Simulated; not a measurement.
SbPt: computed properties

These are results of DFT PBEsol, scalar-relativistic, plane waves, PAW, not measurements.

Cutoff 420 eV; k points 12×12×8 on the computed 4-atom cell (Γ-centred); Gaussian smearing, width 0.10 eV; no spin polarisation.

The structure is relaxed at this level of theory with its symmetry kept. Whether it is the stable form of this composition wasn't checked.

```yaml
crystal:
  lattice:
    - [4.17078, 0.00000, 0.00000]
    - [-2.08539, 3.61200, 0.00000]
    - [0.00000, 0.00000, 5.46849]
  atoms:
    - { symbol: Sb, position: [0.33333, 0.66667, 0.25000] }
    - { symbol: Sb, position: [0.66667, 0.33333, 0.75000] }
    - { symbol: Pt, position: [0.00000, 0.00000, 0.00000] }
    - { symbol: Pt, position: [0.00000, 0.00000, 0.50000] }
```

**Question.** Formation energy from the elements' standard states (uncorrected)?

**Answer.** -0.412 eV/atom.

**Question.** Density of states at the Fermi level?

**Answer.** 1.82 states/eV per cell.

**Question.** Löwdin character within 0.5 eV of the Fermi level?

**Answer.** Sb 5p 46 %, Pt 5d 37 %, Sb 5s 10 %, unprojected 4 %.

**Question.** Bulk modulus?

**Answer.** 141 GPa.

**Question.** Its pressure derivative?

**Answer.** 5.2.

**Question.** Bader charges (e)?

**Answer.** Sb (2 in the cell) 0.72, Pt (2 in the cell) -0.72.

Spin-orbit coupling is left out, which matters for the bands of heavy elements.

Cost: 9 runs of about 10 core-minutes in all, on Arm Neoverse V1 (shared hosts).